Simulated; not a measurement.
All-electron card of BaGa2H2

```
CELL_PARAMETERS angstrom
4.52860 0.00000 0.00000
-2.26430 3.92188 0.00000
0.00000 0.00000 4.89910
ATOMIC_POSITIONS crystal
Ba 0.00000 0.00000 0.00000
Ga 0.33333 0.66667 0.46800
Ga 0.66667 0.33333 0.53200
H 0.33333 0.66667 0.12320
H 0.66667 0.33333 0.87680
```

Atom numbers follow the list: Ba1, Ga2, Ga3, H4, H5.

The cell is COD entry 4123998, as deposited and not checked against the literature; nothing was relaxed.

No spin–orbit coupling, which matters for the heavy atoms here.

Levels of theory: DFT, PBE, all-electron LAPW, scalar-relativistic; DFT, PBE, PAW with the program's default frozen-core files, scalar-relativistic.

For LAPW: a Γ-centred 5×5×4 k mesh, Fermi–Dirac smearing of 0.03 eV, basis error target 1 meV/atom, no spin polarisation; the mesh is coarse along some axis. PAW takes a cutoff of 420 eV at this cell. The runs share mesh, smearing and spin set-up. Values come from LAPW unless marked.

```
Pressure at this cell                                                                                                  : 0.73 GPa
Band gap                                                                                                               : none: bands cross the Fermi level, a metal
Largest force                                                                                                          : 0.00095 Ha/bohr on Ga2
Density of states at the Fermi level (0.2 eV bin)                                                                      : 0.06 states/eV per cell
Löwdin charges (with 0.24 e of the cell spilling out of the atomic basis, so their sizes and signs hang on that basis) : Ba1 1.88, Ga2 -0.58, H4 -0.25 e
Bader charges (from the PAW run)                                                                                       : Ba1 +1.30, Ga2 -0.13, H4 -0.52 e
Volume per atom                                                                                                        : 17.40 Å³
```

Timing: of two timed runs behind this (inputs of 5 atoms), the shorter needed 44 s of wall time and the longer 47 s, on 2 threads (processor not recorded). The program was a development build.
